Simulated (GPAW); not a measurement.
Wanted: an ASE script for a GPAW 26.7.0 run.

| Property | Result |
| --- | --- |
| Task | band structure |
| Functional | optB88-vdW |
| Potentials or basis | GPAW PAW data sets (gpaw-data 1.2.1) |
| Cutoff | 800 eV |
| Basis | pw |
| k mesh | 8 × 8 × 8 |
| Occupations | fermi-dirac, width 0.05 eV |
| Spin | spin-orbit coupling, no magnetisation |
| Maxiter | 150 |
| older calculator (legacy_gpaw) | yes |
| Band path | GXWKGLUWLK,UX |
| Band points | 60 |
| spin axis theta (degrees) | 90 |
| spin axis phi (degrees) | 0 |
| Soc after scf | second variation |

The structure of TaC lies in POSCAR:

```
TaC
1.0
    0.0000000000      2.2230000000      2.2230000000
    2.2230000000      0.0000000000      2.2230000000
    2.2230000000      2.2230000000      0.0000000000
Ta C
1 1
Direct
    0.0000000000      0.0000000000      0.0000000000
    0.5000000000      0.5000000000      0.5000000000
```

These files were run (other wordings do the same):

run.py

```python
import numpy as np
from ase.dft.bandgap import bandgap
from ase.io import read, write
from gpaw import GPAW, PW
from gpaw.spinorbit import soc_eigenstates

atoms = read('POSCAR')

calc = GPAW(mode=PW(800),
            xc={'name': 'optB88-vdW', 'backend': 'libvdwxc'},
            kpts={'size': (8, 8, 8), 'gamma': True},
            occupations={'name': 'fermi-dirac', 'width': 0.05},
            nbands=19,
            convergence={'density': 1e-05, 'energy': 1e-05},
            maxiter=150,
            legacy_gpaw=True,
            txt='gpaw.txt')
atoms.calc = calc
energy = atoms.get_potential_energy()
forces = atoms.get_forces()
calc.write('gs.gpw')
write('result.traj', atoms)
print(f'Energy: {energy:.6f} eV')
print('Forces (eV/A):')
print(forces.round(4))
print('Fermi level:', round(calc.get_fermi_level(), 4), 'eV')
print(f'Gap: {bandgap(calc)[0]:.4f} eV, direct: {bandgap(calc, direct=True)[0]:.4f} eV')

path = atoms.cell.bandpath('GXWKGLUWLK,UX', npoints=60, eps=1e-4)
bs_calc = calc.fixed_density(kpts=path, symmetry='off', nbands=28,
                             convergence={'bands': 'CBM+6.0', 'eigenstates': 1e-6}, txt='bands.txt')
bs = bs_calc.band_structure()
bs.write('bs.json')
print(f'Gap on the path: {bandgap(bs_calc)[0]:.4f} eV')

soc = soc_eigenstates(bs_calc, theta=90, phi=0)
np.savetxt('soc_bands.dat', soc.eigenvalues(), fmt='%.4f')
mesh = soc_eigenstates('gs.gpw', theta=90, phi=0)
np.savetxt('soc_mesh.dat', mesh.eigenvalues(), fmt='%.4f')
print('Fermi level with spin-orbit coupling:', round(mesh.fermi_level, 4), 'eV')
```

Potentials or basis: GPAW PAW data sets (gpaw-data 1.2.1), pw.

Launch:

```console
$ OMP_NUM_THREADS=1 python run.py
```

It gave:

```yaml
Band_gap_along_the_path: none (metal or under the smearing width)
```

Caveat: spin-orbit coupling was added after a scalar SCF, so levels and gaps hold it while energy, forces, pressure and moments don't; this program's spin-orbit splittings come out too wide for heavy elements; the PAW data sets were made with another functional, which shifts forces and pressure a little.

Wall time 27 s on 1 thread of Arm Neoverse V2, with other jobs on the host, peak memory 0.27 GiB.
